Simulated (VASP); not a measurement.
TiSi, 2 atoms in the cell. The structure is orthorhombic, space group Amm2 (No. 38). The conventional cell has a = 3.799 Å, b = 3.613 Å, c = 4.279 Å, α = 90.00°, β = 90.00°, γ = 90.00°. Ti (site symmetry mm2) has 8 Si at 2.62 to 2.90 Å and 4 Ti at 2.80 Å as nearest neighbours. Si (site symmetry mm2) is surrounded by 8 Ti at 2.62 to 2.90 Å and 4 Si at 2.80 Å. The cell comes from a database or a generator and needn't be the stable form of this composition.

| Property | Result |
| --- | --- |
| Program | VASP 6.6.1 |
| Task | band structure |
| Functional | TB-mBJ |
| Potentials or basis | VASP PAW PBE potentials, release 64 (Ti_sv, Si) |
| Cutoff | 520 eV |
| k mesh | 7 × 10 × 10 |
| Occupations | fermi-dirac, width 0.05 eV |
| Spin | no spin polarisation |
| Further INCAR settings | ALGO = Normal; EDIFF = 1e-07; NBANDS = 15 |

Potentials or basis: VASP PAW PBE potentials, release 64 (Ti_sv, Si).

Run with:

```sh
$ cat potpaw_PBE.64/Ti_sv/POTCAR potpaw_PBE.64/Si/POTCAR > POTCAR
$ cp INCAR.step1 INCAR
$ mpirun -np 1 vasp_std > vasp.out
$ cp INCAR.step2 INCAR
$ mpirun -np 1 vasp_std > vasp.out
```

Hardware: 1 thread of Intel(R) Xeon(R) Platinum 8375C CPU @ 2.90GHz (Ice Lake), with other jobs on the host.

Estimate the wall time of this run.

Run time: 2.2 min on 1 thread of Intel(R) Xeon(R) Platinum 8375C CPU @ 2.90GHz (Ice Lake), with other jobs on the host, peak memory 0.22 GiB. Counts: scf iterations 46, k points 124.
